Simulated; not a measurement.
All numbers below come from DFT PBE, scalar-relativistic, plane waves, PAW. Settings: cutoff 420 eV, Γ-centred meshes spaced at most about 0.3 Å⁻¹, and about 0.25 Å⁻¹ or finer for metals (2π included), Gaussian smearing. No spin polarisation.

These are static total energies at zero pressure.

Two relaxed structures of HfGa₂:

A.

```
CELL_PARAMETERS angstrom
-2.03276 2.03276 12.81696
2.03276 -2.03276 12.81696
2.03276 2.03276 -12.81696
ATOMIC_POSITIONS crystal
Hf 0.32554 0.82554 0.50000
Hf 0.57554 0.57554 0.00000
Hf 0.42446 0.42446 0.00000
Hf 0.17446 0.67446 0.50000
Ga 0.50076 0.00076 0.50000
Ga 0.75076 0.75076 0.00000
Ga 0.24924 0.24924 0.00000
Ga 0.99924 0.49924 0.50000
Ga 0.66160 0.16160 0.50000
Ga 0.91160 0.91160 0.00000
Ga 0.08840 0.08840 0.00000
Ga 0.83840 0.33840 0.50000
```

B.

```
CELL_PARAMETERS angstrom
3.89569 0.00000 0.00000
0.00000 3.89569 0.00000
0.00000 0.00000 7.05570
ATOMIC_POSITIONS crystal
Hf 0.50000 0.00000 0.66720
Hf 0.00000 0.50000 0.33280
Ga 0.00000 0.00000 0.00000
Ga 0.50000 0.50000 0.00000
Ga 0.50000 0.00000 0.28444
Ga 0.00000 0.50000 0.71556
```

**Question.** Which form is favoured at zero pressure, and by what margin per atom?

**Answer.** A is lower, by 140 meV/atom. A has Hf and Ga ordered on fcc sites, space group I4_1/amd (No. 141), 17.7 Å³/atom and no gap on its mesh; B has the Cu2Sb type, space group P4/nmm (No. 129), 17.8 Å³/atom and no gap. Counting all near atoms (those within 1.25 times the shortest distance at each site; a slash parts the counts of unlike sites), A has Hf 12, Ga 12 and B has Hf 9, Ga 9/12. In A, around Hf lie 10 Ga at 2.79–3.00 Å and 2 Hf at 3.25 Å; Ga on its first site has 4 Hf at 2.79–2.82 Å and 8 Ga at 2.88–3.06 Å; around Ga on its second site lie 2 Ga at 2.77 Å, 6 Hf at 2.89–3.00 Å and 4 Ga at 3.03–3.06 Å. In B, Hf is surrounded by 5 Ga at 2.70–2.78 Å, 4 Ga at 3.05 Å and 4 Hf at 3.63 Å; Ga on a site of symmetry -4m2 has 8 Ga at 2.75–2.80 Å and 4 Hf at 3.05 Å; around Ga on a site of symmetry 4mm lie 5 Hf at 2.70–2.78 Å and 4 Ga at 2.80 Å. Origin: A, reached from a Materials Project cell; B, invented.

These runs have no spin–orbit coupling, which can matter for Hf. Cells relaxed within their symmetry can be saddle points.
